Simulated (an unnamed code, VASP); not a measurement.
# Two plane-wave programs on Cr

```
Cr
1.0
     2.98315    0.00000    0.00000
     0.00000    2.98315    0.00000
     0.00000    0.00000    2.72703
Cr
2
Direct
  0.00000 0.00000 0.00000
  0.50000 0.50000 0.50000
```

Change from the starting cell: biaxial strain in the a-b plane, c and atoms relaxed: +6.0 %.

Alike in both runs: functional PBEsol; k mesh 14 × 14 × 14; occupations gaussian, width 0.1 eV; no spin polarisation.

The unnamed code relaxed the structure, and its values are those at the end. VASP's run is a single point on that final structure, the one shown.

|  | VASP | unnamed code |
| --- | --- | --- |
| version | VASP 6.6.1 | unnamed code |
| potentials or method | VASP PAW PBE potentials, release 64 (Cr_pv) | scalar-relativistic, plane waves, PAW |
| plane-wave cutoff (eV) | 520 | 420 |
| valence electrons in the cell | 24 | 28 |

The unnamed code gave:

| Property | Result |
| --- | --- |
| gap on the k mesh at the Fermi level (eV) | none |
| pressure (GPa) | -18.7 |

Problem. What did VASP give for the same quantities?

Solution. gap on the k mesh at the Fermi level (eV): none; pressure (GPa): -19.1.

A gap of «none» marks a metal or a gap that the smearing closes. The two sets of potentials don't hold the same shells in valence.

Caveats: so large a pressure means that the cell lies far from this level's equilibrium, or that cutoff or potentials fall short (VASP); the potentials were made for another functional, which shifts forces and pressure (VASP); the run has no spin polarisation. Spin polarisation is off, so any magnetic state and its effect on volume and gap are missing.

Run times:

- unnamed code: 75 s of wall time on 1 thread (processor not recorded), started by `dft run input.yaml --threads 1 --pin off --max-ram 1331MiB --backend cpu --events-out ev --progress --plain --runs-dir out`.

Each time is that of a single run on a shared host, so it is rough. The unnamed code's time covers its whole relaxation, of 6 steps. The unnamed code was a development build.
